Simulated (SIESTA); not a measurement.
The system is In2Se3.

```
CELL_PARAMETERS angstrom
3.97541 0.00000 0.00000
1.98610 3.44403 0.00000
0.01644 0.02833 9.86408
ATOMIC_POSITIONS crystal
In 0.66685 0.66583 0.18963
In 0.33315 0.33417 0.81037
Se 0.66656 0.66882 0.67635
Se 0.33344 0.33118 0.32365
Se 0.00000 0.00000 0.00000
```

The cell comes from a database or a generator and needn't be the stable form of this composition.

```yaml
Program: SIESTA 5.4.2
Task: single point
Functional: PBE
Potentials_or_basis: PseudoDojo 0.4 standard (PBE files)
Basis: DZP (energy shift 0.003 Ry; two zetas on semicore shells)
Grid_cutoff: 500 Ry
Energy_shift: 0.003 Ry
k_mesh: 8 × 8 × 3
Occupations: fermi-dirac, width 0.05 eV
Spin: no spin polarisation
```

On this cell: pressure 2.7 GPa; largest force 0.444 eV/Å; band gap on the k mesh 0.26 eV, indirect (least direct gap 0.67 eV).

The same run follows on a disturbed copy (atoms moved at random, drawn with an rms of 0.05 Å):

```
In Se
1.0
     3.97541    0.00000    0.00000
     1.98610    3.44403    0.00000
     0.01644    0.02833    9.86408
In Se
2 3
Direct
  0.67465 0.65325 0.19312
  0.33610 0.33264 0.81564
  0.67942 0.67151 0.67477
  0.33068 0.33284 0.32252
  0.01350 0.98423 0.00166
```

What changes?

The energy moves by +6.0 meV/atom; pressure 2.7 GPa; largest force 0.807 eV/Å; band gap on the k mesh 0.22 eV, indirect (least direct gap 0.61 eV).

Forces in eV/Å, atoms in the order of the input:
```
In  -0.100  0.303 -0.460
In   0.189  0.053 -0.301
Se  -0.211 -0.055 -0.040
Se   0.100 -0.275  0.753
Se   0.024 -0.026  0.052
```

Stress tensor (GPa, compression positive):
```
 3.02 -0.23  0.55
-0.23  2.52 -0.25
 0.55 -0.25  2.45
```

Caveats: spin-orbit coupling is left out, which moves the levels of the heavy elements; an odd mesh through Γ misses points on the zone boundary, where band edges often lie; the basis of atomic orbitals isn't converged, which shifts pressures, moduli and gaps.

Run times: of two timed runs behind this (PBE single point; inputs of 5 atoms), the shorter needed 95 s of wall time and the longer 1.7 min, on one thread of Arm Neoverse V1. Launch command: `siesta < In2Se3.fdf > In2Se3.out 2>&1`. The hosts were shared, so the times are rough.
